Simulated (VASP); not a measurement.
# Se (P3_221) in VASP: a series of runs, part 5 of 7

VASP 6.6.1.

## Step 64: Equation of state, PBE, 26.29 Å³/atom

The input, INCAR:

```
ADDGRID = False ; ALGO = Normal
EDIFF = 1E-4 ; ENCUT = 400
GGA = PE ; ISIF = 2
ISMEAR = 0 ; LASPH = True
LCHARG = False ; LREAL = Auto
LWAVE = False ; NELM = 100
PREC = Normal ; SIGMA = 0.05
```

The input, KPOINTS:

```
k-points
0
Gamma
  6 6 5
```

The input, POSCAR:

```
Se
1.0
    4.3111753759      0.0000000000      0.0000000000
   -2.1555876880      3.7335873957      0.0000000000
    0.0000000000      0.0000000000      4.8994521372
Se
3
Direct
    0.7830000000      0.7830000000      0.5000000000
    0.0000000000      0.2170000000      0.8333333333
    0.2170000000      0.0000000000      0.1666666667
```

Run with:

```bash
> cat potpaw_PBE.64/Se/POTCAR > POTCAR
> mpirun -np 1 vasp_std > vasp.out
```

It took 4.6 s on 1 thread of Intel Xeon 6975P-C (Granite Rapids), shared host; peak memory 0.13 GiB.

These settings aren't checked as converged: the numbers below hold their error.

Results:

- Free energy: -10.2659 eV
- Pressure: 7.9 GPa
- Largest force: 1.585 eV/Å
- Band gap on the k mesh: 1.44 eV, indirect (least direct gap 1.52 eV)

Caveat: an odd mesh through Γ misses points on the zone boundary, where band edges often lie; forces of over 1 eV/Å show positions far from the minimum, so gaps and moduli don't describe the material at rest.

## Step 65: Equation of state, PBE, 27.91 Å³/atom

INCAR is that of step 64.

KPOINTS is that of step 64.

The input, POSCAR:

```
Se
1.0
    4.3982932996      0.0000000000      0.0000000000
   -2.1991466498      3.8090337307      0.0000000000
    0.0000000000      0.0000000000      4.9984576426
Se
3
Direct
    0.7830000000      0.7830000000      0.5000000000
    0.0000000000      0.2170000000      0.8333333333
    0.2170000000      0.0000000000      0.1666666667
```

Run with:

```bash
> cat potpaw_PBE.64/Se/POTCAR > POTCAR
> mpirun -np 1 vasp_std > vasp.out
```

It took 4.4 s on 1 thread of Intel Xeon 6975P-C (Granite Rapids), shared host; peak memory 0.13 GiB.

These settings aren't checked as converged: the numbers below hold their error.

What came out:

```
Free energy            : -10.4420 eV
Pressure               : 3.8 GPa
Largest force          : 0.845 eV/Å
Band gap on the k mesh : 1.40 eV, indirect (least direct gap 1.41 eV)
```

Caveat: an odd mesh through Γ misses points on the zone boundary, where band edges often lie.

## Step 66: Equation of state, PBE, 26.29 Å³/atom

The input, INCAR:

```
ADDGRID = False ; ALGO = Normal
EDIFF = 1E-6 ; ENCUT = 300
GGA = PE ; ISIF = 2
ISMEAR = 0 ; LASPH = True
LCHARG = False ; LREAL = False
LWAVE = False ; NELM = 100
PREC = Accurate ; SIGMA = 0.05
```

The input, KPOINTS:

```
k-points
0
Gamma
  7 7 6
```

The input, POSCAR:

```
Se
1.0
    4.3111753759      0.0000000000      0.0000000000
   -2.1555876880      3.7335873957      0.0000000000
    0.0000000000      0.0000000000      4.8994521372
Se
3
Direct
    0.7830000000      0.7830000000      0.5000000000
    0.0000000000      0.2170000000      0.8333333333
    0.2170000000      0.0000000000      0.1666666667
```

Potentials or basis: VASP PAW PBE potentials, release 64 (Se).

Run with:

```bash
> cat potpaw_PBE.64/Se/POTCAR > POTCAR
> mpirun -np 1 vasp_std > vasp.out
```

Run time: 6.1 s. Hardware: 1 thread of Intel Xeon 6975P-C (Granite Rapids), shared host; peak memory 0.14 GiB.

The run converged, but some of its settings lie outside the range that counts as converged, so its numbers aren't taken as properties of the crystal.

What came out:

- Free energy: -10.2649 eV
- Pressure: 8.0 GPa
- Largest force: 1.588 eV/Å
- Band gap on the k mesh: 1.19 eV, indirect (least direct gap 1.41 eV)

Caveat: an odd mesh through Γ misses points on the zone boundary, where band edges often lie; forces of over 1 eV/Å show positions far from the minimum, so gaps and moduli don't describe the material at rest.

## Step 67: Equation of state, PBE, 27.91 Å³/atom

INCAR is that of step 66.

KPOINTS is that of step 66.

The input, POSCAR:

```
Se
1.0
    4.3982932996      0.0000000000      0.0000000000
   -2.1991466498      3.8090337307      0.0000000000
    0.0000000000      0.0000000000      4.9984576426
Se
3
Direct
    0.7830000000      0.7830000000      0.5000000000
    0.0000000000      0.2170000000      0.8333333333
    0.2170000000      0.0000000000      0.1666666667
```

Run with:

```bash
> cat potpaw_PBE.64/Se/POTCAR > POTCAR
> mpirun -np 1 vasp_std > vasp.out
```

Run time: 8.4 s. Hardware: 1 thread of Intel Xeon 6975P-C (Granite Rapids), shared host; peak memory 0.15 GiB.

The run converged, but some of its settings lie outside the range that counts as converged, so its numbers aren't taken as properties of the crystal.

What came out:

| Item | Value |
| --- | --- |
| Free energy | -10.4407 eV |
| Pressure | 3.7 GPa |
| Largest force | 0.832 eV/Å |
| Band gap on the k mesh | 1.13 eV, indirect (least direct gap 1.35 eV) |

Caveat: an odd mesh through Γ misses points on the zone boundary, where band edges often lie.

## Step 68: Equation of state, PBE, 26.29 Å³/atom

INCAR: that of step 67 with these lines changed.

```diff
@@ -1,3 +1,3 @@
 ADDGRID = False ; ALGO = Normal
-EDIFF = 1E-6 ; ENCUT = 300
+EDIFF = 1E-6 ; ENCUT = 350
 GGA = PE ; ISIF = 2
```

KPOINTS is that of step 67.

The input, POSCAR:

```
Se
1.0
    4.3111753759      0.0000000000      0.0000000000
   -2.1555876880      3.7335873957      0.0000000000
    0.0000000000      0.0000000000      4.8994521372
Se
3
Direct
    0.7830000000      0.7830000000      0.5000000000
    0.0000000000      0.2170000000      0.8333333333
    0.2170000000      0.0000000000      0.1666666667
```

Run with:

```bash
> cat potpaw_PBE.64/Se/POTCAR > POTCAR
> mpirun -np 1 vasp_std > vasp.out
```

Wall time 9.2 s (1 thread of Intel Xeon 6975P-C (Granite Rapids), shared host); peak memory 0.16 GiB.

The run converged, but some of its settings lie outside the range that counts as converged, so its numbers aren't taken as properties of the crystal.

Results:

```
Free energy            : -10.2657 eV
Pressure               : 8.0 GPa
Largest force          : 1.587 eV/Å
Band gap on the k mesh : 1.19 eV, indirect (least direct gap 1.41 eV)
```

Caveat: an odd mesh through Γ misses points on the zone boundary, where band edges often lie; forces of over 1 eV/Å show positions far from the minimum, so gaps and moduli don't describe the material at rest.

## Step 69: Equation of state, PBE, 27.91 Å³/atom

INCAR is that of step 68.

KPOINTS is that of step 68.

The input, POSCAR:

```
Se
1.0
    4.3982932996      0.0000000000      0.0000000000
   -2.1991466498      3.8090337307      0.0000000000
    0.0000000000      0.0000000000      4.9984576426
Se
3
Direct
    0.7830000000      0.7830000000      0.5000000000
    0.0000000000      0.2170000000      0.8333333333
    0.2170000000      0.0000000000      0.1666666667
```

Potentials or basis: VASP PAW PBE potentials, release 64 (Se).

Run with:

```bash
> cat potpaw_PBE.64/Se/POTCAR > POTCAR
> mpirun -np 1 vasp_std > vasp.out
```

It took 9.3 s on 1 thread of Intel Xeon 6975P-C (Granite Rapids), shared host; peak memory 0.16 GiB.

The run converged, but some of its settings lie outside the range that counts as converged, so its numbers aren't taken as properties of the crystal.

What came out:

| Property | Result |
| --- | --- |
| Free energy | -10.4414 eV |
| Pressure | 3.7 GPa |
| Largest force | 0.831 eV/Å |
| Band gap on the k mesh | 1.13 eV, indirect (least direct gap 1.35 eV) |

Caveat: an odd mesh through Γ misses points on the zone boundary, where band edges often lie.

## Step 70: Equation of state, PBE, 26.29 Å³/atom

INCAR: that of step 69 with these lines changed.

```diff
@@ -1,3 +1,3 @@
 ADDGRID = False ; ALGO = Normal
-EDIFF = 1E-6 ; ENCUT = 350
+EDIFF = 1E-6 ; ENCUT = 500
 GGA = PE ; ISIF = 2
```

The input, KPOINTS:

```
k-points
0
Gamma
  6 6 5
```

The input, POSCAR:

```
Se
1.0
    4.3111753759      0.0000000000      0.0000000000
   -2.1555876880      3.7335873957      0.0000000000
    0.0000000000      0.0000000000      4.8994521372
Se
3
Direct
    0.7830000000      0.7830000000      0.5000000000
    0.0000000000      0.2170000000      0.8333333333
    0.2170000000      0.0000000000      0.1666666667
```

Run with:

```bash
> cat potpaw_PBE.64/Se/POTCAR > POTCAR
> mpirun -np 1 vasp_std > vasp.out
```

It took 8.8 s on 1 thread of Intel Xeon 6975P-C (Granite Rapids), shared host; peak memory 0.17 GiB.

The run converged, but some of its settings lie outside the range that counts as converged, so its numbers aren't taken as properties of the crystal.

What came out:

```
Free energy            : -10.2669 eV
Pressure               : 8.0 GPa
Largest force          : 1.585 eV/Å
Band gap on the k mesh : 1.44 eV, indirect (least direct gap 1.52 eV)
```

Caveat: an odd mesh through Γ misses points on the zone boundary, where band edges often lie; forces of over 1 eV/Å show positions far from the minimum, so gaps and moduli don't describe the material at rest.

## Step 71: Equation of state, PBE, 27.91 Å³/atom

INCAR is that of step 70.

KPOINTS is that of step 70.

The input, POSCAR:

```
Se
1.0
    4.3982932996      0.0000000000      0.0000000000
   -2.1991466498      3.8090337307      0.0000000000
    0.0000000000      0.0000000000      4.9984576426
Se
3
Direct
    0.7830000000      0.7830000000      0.5000000000
    0.0000000000      0.2170000000      0.8333333333
    0.2170000000      0.0000000000      0.1666666667
```

Run with:

```bash
> cat potpaw_PBE.64/Se/POTCAR > POTCAR
> mpirun -np 1 vasp_std > vasp.out
```

It took 9.1 s on 1 thread of Intel Xeon 6975P-C (Granite Rapids), shared host; peak memory 0.18 GiB.

These settings aren't checked as converged: the numbers below hold their error.

What came out:

* Free energy: -10.4424 eV
* Pressure: 3.7 GPa
* Largest force: 0.829 eV/Å
* Band gap on the k mesh: 1.40 eV, indirect (least direct gap 1.41 eV)

Caveat: an odd mesh through Γ misses points on the zone boundary, where band edges often lie.

## Step 72: Equation of state, PBE, 26.29 Å³/atom

INCAR: that of step 71 with these lines changed.

```diff
@@ -1,3 +1,3 @@
 ADDGRID = False ; ALGO = Normal
-EDIFF = 1E-6 ; ENCUT = 500
+EDIFF = 1E-6 ; ENCUT = 250
 GGA = PE ; ISIF = 2
```

The input, KPOINTS:

```
k-points
0
Gamma
  9 9 7
```

The input, POSCAR:

```
Se
1.0
    4.3111753759      0.0000000000      0.0000000000
   -2.1555876880      3.7335873957      0.0000000000
    0.0000000000      0.0000000000      4.8994521372
Se
3
Direct
    0.7830000000      0.7830000000      0.5000000000
    0.0000000000      0.2170000000      0.8333333333
    0.2170000000      0.0000000000      0.1666666667
```

Potentials or basis: VASP PAW PBE potentials, release 64 (Se).

Run with:

```bash
> cat potpaw_PBE.64/Se/POTCAR > POTCAR
> mpirun -np 1 vasp_std > vasp.out
```

Run time: 8.4 s. Hardware: 1 thread of Intel Xeon 6975P-C (Granite Rapids), shared host; peak memory 0.14 GiB.

The run converged, but some of its settings lie outside the range that counts as converged, so its numbers aren't taken as properties of the crystal.

Results:

- Free energy: -10.2610 eV
- Pressure: 7.9 GPa
- Largest force: 1.593 eV/Å
- Band gap on the k mesh: 1.23 eV, indirect (least direct gap 1.34 eV)

Caveat: the cutoff is under 1.25 times the usual one of these potentials, so pressure, stress and relaxed cells hold a basis-set (Pulay) error; an odd mesh through Γ misses points on the zone boundary, where band edges often lie; forces of over 1 eV/Å show positions far from the minimum, so gaps and moduli don't describe the material at rest.

## Step 73: Equation of state, PBE, 27.91 Å³/atom

INCAR is that of step 72.

KPOINTS is that of step 72.

The input, POSCAR:

```
Se
1.0
    4.3982932996      0.0000000000      0.0000000000
   -2.1991466498      3.8090337307      0.0000000000
    0.0000000000      0.0000000000      4.9984576426
Se
3
Direct
    0.7830000000      0.7830000000      0.5000000000
    0.0000000000      0.2170000000      0.8333333333
    0.2170000000      0.0000000000      0.1666666667
```

Run with:

```bash
> cat potpaw_PBE.64/Se/POTCAR > POTCAR
> mpirun -np 1 vasp_std > vasp.out
```

Run time: 8.4 s. Hardware: 1 thread of Intel Xeon 6975P-C (Granite Rapids), shared host; peak memory 0.15 GiB.

The run converged, but some of its settings lie outside the range that counts as converged, so its numbers aren't taken as properties of the crystal.

What came out:

```
Free energy            : -10.4370 eV
Pressure               : 3.6 GPa
Largest force          : 0.838 eV/Å
Band gap on the k mesh : 1.17 eV, indirect (least direct gap 1.25 eV)
```

Caveat: the cutoff is under 1.25 times the usual one of these potentials, so pressure, stress and relaxed cells hold a basis-set (Pulay) error; an odd mesh through Γ misses points on the zone boundary, where band edges often lie.

## Step 74: Equation of state, PBE, 26.29 Å³/atom

INCAR: that of step 73 with these lines changed.

```diff
@@ -1,3 +1,3 @@
 ADDGRID = False ; ALGO = Normal
-EDIFF = 1E-6 ; ENCUT = 250
+EDIFF = 1E-6 ; ENCUT = 400
 GGA = PE ; ISIF = 2
```

The input, KPOINTS:

```
k-points
0
Gamma
  7 7 6
```

The input, POSCAR:

```
Se
1.0
    4.3111753759      0.0000000000      0.0000000000
   -2.1555876880      3.7335873957      0.0000000000
    0.0000000000      0.0000000000      4.8994521372
Se
3
Direct
    0.7830000000      0.7830000000      0.5000000000
    0.0000000000      0.2170000000      0.8333333333
    0.2170000000      0.0000000000      0.1666666667
```

Run with:

```bash
> cat potpaw_PBE.64/Se/POTCAR > POTCAR
> mpirun -np 1 vasp_std > vasp.out
```

Run time: 9.6 s. Hardware: 1 thread of Intel Xeon 6975P-C (Granite Rapids), shared host; peak memory 0.17 GiB.

These settings aren't checked as converged: the numbers below hold their error.

What came out:

```yaml
Free_energy: -10.2662 eV
Pressure: 8.0 GPa
Largest_force: 1.587 eV/Å
Band_gap_on_the_k_mesh: 1.19 eV, indirect (least direct gap 1.41 eV)
```

Caveat: an odd mesh through Γ misses points on the zone boundary, where band edges often lie; forces of over 1 eV/Å show positions far from the minimum, so gaps and moduli don't describe the material at rest.

## Step 75: Equation of state, PBE, 27.91 Å³/atom

INCAR is that of step 74.

KPOINTS is that of step 74.

The input, POSCAR:

```
Se
1.0
    4.3982932996      0.0000000000      0.0000000000
   -2.1991466498      3.8090337307      0.0000000000
    0.0000000000      0.0000000000      4.9984576426
Se
3
Direct
    0.7830000000      0.7830000000      0.5000000000
    0.0000000000      0.2170000000      0.8333333333
    0.2170000000      0.0000000000      0.1666666667
```

Potentials or basis: VASP PAW PBE potentials, release 64 (Se).

Run with:

```bash
> cat potpaw_PBE.64/Se/POTCAR > POTCAR
> mpirun -np 1 vasp_std > vasp.out
```

Run time: 12 s. Hardware: 1 thread of Intel Xeon 6975P-C (Granite Rapids), shared host; peak memory 0.17 GiB.

These settings aren't checked as converged: the numbers below hold their error.

What came out:

* Free energy: -10.4418 eV
* Pressure: 3.7 GPa
* Largest force: 0.831 eV/Å
* Band gap on the k mesh: 1.13 eV, indirect (least direct gap 1.35 eV)

Caveat: an odd mesh through Γ misses points on the zone boundary, where band edges often lie.

## Step 76: Equation of state, PBE, 26.29 Å³/atom

INCAR: that of step 75 with these lines changed.

```diff
@@ -1,3 +1,3 @@
 ADDGRID = False ; ALGO = Normal
-EDIFF = 1E-6 ; ENCUT = 400
+EDIFF = 1E-6 ; ENCUT = 600
 GGA = PE ; ISIF = 2
```

The input, KPOINTS:

```
k-points
0
Gamma
  6 6 5
```

The input, POSCAR:

```
Se
1.0
    4.3111753759      0.0000000000      0.0000000000
   -2.1555876880      3.7335873957      0.0000000000
    0.0000000000      0.0000000000      4.8994521372
Se
3
Direct
    0.7830000000      0.7830000000      0.5000000000
    0.0000000000      0.2170000000      0.8333333333
    0.2170000000      0.0000000000      0.1666666667
```

Run with:

```bash
> cat potpaw_PBE.64/Se/POTCAR > POTCAR
> mpirun -np 1 vasp_std > vasp.out
```

Run time: 13 s. Hardware: 1 thread of Intel Xeon 6975P-C (Granite Rapids), shared host; peak memory 0.21 GiB.

The run converged, but some of its settings lie outside the range that counts as converged, so its numbers aren't taken as properties of the crystal.

What came out:

```
Free energy            : -10.2673 eV
Pressure               : 8.0 GPa
Largest force          : 1.584 eV/Å
Band gap on the k mesh : 1.44 eV, indirect (least direct gap 1.52 eV)
```

Caveat: an odd mesh through Γ misses points on the zone boundary, where band edges often lie; forces of over 1 eV/Å show positions far from the minimum, so gaps and moduli don't describe the material at rest.

## Step 77: Equation of state, PBE, 27.91 Å³/atom

INCAR is that of step 76.

KPOINTS is that of step 76.

The input, POSCAR:

```
Se
1.0
    4.3982932996      0.0000000000      0.0000000000
   -2.1991466498      3.8090337307      0.0000000000
    0.0000000000      0.0000000000      4.9984576426
Se
3
Direct
    0.7830000000      0.7830000000      0.5000000000
    0.0000000000      0.2170000000      0.8333333333
    0.2170000000      0.0000000000      0.1666666667
```

Run with:

```bash
> cat potpaw_PBE.64/Se/POTCAR > POTCAR
> mpirun -np 1 vasp_std > vasp.out
```

Run time: 13 s. Hardware: 1 thread of Intel Xeon 6975P-C (Granite Rapids), shared host; peak memory 0.21 GiB.

These settings aren't checked as converged: the numbers below hold their error.

Results:

```yaml
Free_energy: -10.4427 eV
Pressure: 3.7 GPa
Largest_force: 0.828 eV/Å
Band_gap_on_the_k_mesh: 1.40 eV, indirect (least direct gap 1.41 eV)
```

Caveat: an odd mesh through Γ misses points on the zone boundary, where band edges often lie.

## Step 78: Equation of state, PBE, 26.29 Å³/atom

INCAR: that of step 77 with these lines changed.

```diff
@@ -1,3 +1,3 @@
 ADDGRID = False ; ALGO = Normal
-EDIFF = 1E-6 ; ENCUT = 600
+EDIFF = 1E-6 ; ENCUT = 300
 GGA = PE ; ISIF = 2
```

The input, KPOINTS:

```
k-points
0
Gamma
  9 9 7
```

The input, POSCAR:

```
Se
1.0
    4.3111753759      0.0000000000      0.0000000000
   -2.1555876880      3.7335873957      0.0000000000
    0.0000000000      0.0000000000      4.8994521372
Se
3
Direct
    0.7830000000      0.7830000000      0.5000000000
    0.0000000000      0.2170000000      0.8333333333
    0.2170000000      0.0000000000      0.1666666667
```

Potentials or basis: VASP PAW PBE potentials, release 64 (Se).

Run with:

```bash
> cat potpaw_PBE.64/Se/POTCAR > POTCAR
> mpirun -np 1 vasp_std > vasp.out
```

Wall time 8.8 s (1 thread of Intel Xeon 6975P-C (Granite Rapids), shared host); peak memory 0.15 GiB.

The run converged, but some of its settings lie outside the range that counts as converged, so its numbers aren't taken as properties of the crystal.

What came out:

```yaml
Free_energy: -10.2650 eV
Pressure: 8.0 GPa
Largest_force: 1.588 eV/Å
Band_gap_on_the_k_mesh: 1.23 eV, indirect (least direct gap 1.34 eV)
```

Caveat: an odd mesh through Γ misses points on the zone boundary, where band edges often lie; forces of over 1 eV/Å show positions far from the minimum, so gaps and moduli don't describe the material at rest.

## Step 79: Equation of state, PBE, 27.91 Å³/atom

INCAR is that of step 78.

KPOINTS is that of step 78.

The input, POSCAR:

```
Se
1.0
    4.3982932996      0.0000000000      0.0000000000
   -2.1991466498      3.8090337307      0.0000000000
    0.0000000000      0.0000000000      4.9984576426
Se
3
Direct
    0.7830000000      0.7830000000      0.5000000000
    0.0000000000      0.2170000000      0.8333333333
    0.2170000000      0.0000000000      0.1666666667
```

Run with:

```bash
> cat potpaw_PBE.64/Se/POTCAR > POTCAR
> mpirun -np 1 vasp_std > vasp.out
```

Run time: 13 s. Hardware: 1 thread of Intel Xeon 6975P-C (Granite Rapids), shared host; peak memory 0.16 GiB.

These settings aren't checked as converged: the numbers below hold their error.

What came out:

| Property | Result |
| --- | --- |
| Free energy | -10.4407 eV |
| Pressure | 3.7 GPa |
| Largest force | 0.832 eV/Å |
| Band gap on the k mesh | 1.17 eV, indirect (least direct gap 1.25 eV) |

Caveat: an odd mesh through Γ misses points on the zone boundary, where band edges often lie.

## Step 80: Equation of state, PBE, 26.29 Å³/atom

INCAR: that of step 79 with these lines changed.

```diff
@@ -1,3 +1,3 @@
 ADDGRID = False ; ALGO = Normal
-EDIFF = 1E-6 ; ENCUT = 300
+EDIFF = 1E-6 ; ENCUT = 500
 GGA = PE ; ISIF = 2
```

The input, KPOINTS:

```
k-points
0
Gamma
  7 7 6
```

The input, POSCAR:

```
Se
1.0
    4.3111753759      0.0000000000      0.0000000000
   -2.1555876880      3.7335873957      0.0000000000
    0.0000000000      0.0000000000      4.8994521372
Se
3
Direct
    0.7830000000      0.7830000000      0.5000000000
    0.0000000000      0.2170000000      0.8333333333
    0.2170000000      0.0000000000      0.1666666667
```

Run with:

```bash
> cat potpaw_PBE.64/Se/POTCAR > POTCAR
> mpirun -np 1 vasp_std > vasp.out
```

Run time: 12 s. Hardware: 1 thread of Intel Xeon 6975P-C (Granite Rapids), shared host; peak memory 0.19 GiB.

The run converged, but some of its settings lie outside the range that counts as converged, so its numbers aren't taken as properties of the crystal.

Results:

- Free energy: -10.2670 eV
- Pressure: 8.0 GPa
- Largest force: 1.586 eV/Å
- Band gap on the k mesh: 1.19 eV, indirect (least direct gap 1.41 eV)

Caveat: an odd mesh through Γ misses points on the zone boundary, where band edges often lie; forces of over 1 eV/Å show positions far from the minimum, so gaps and moduli don't describe the material at rest.

(Part 5 of 7 ends here.)
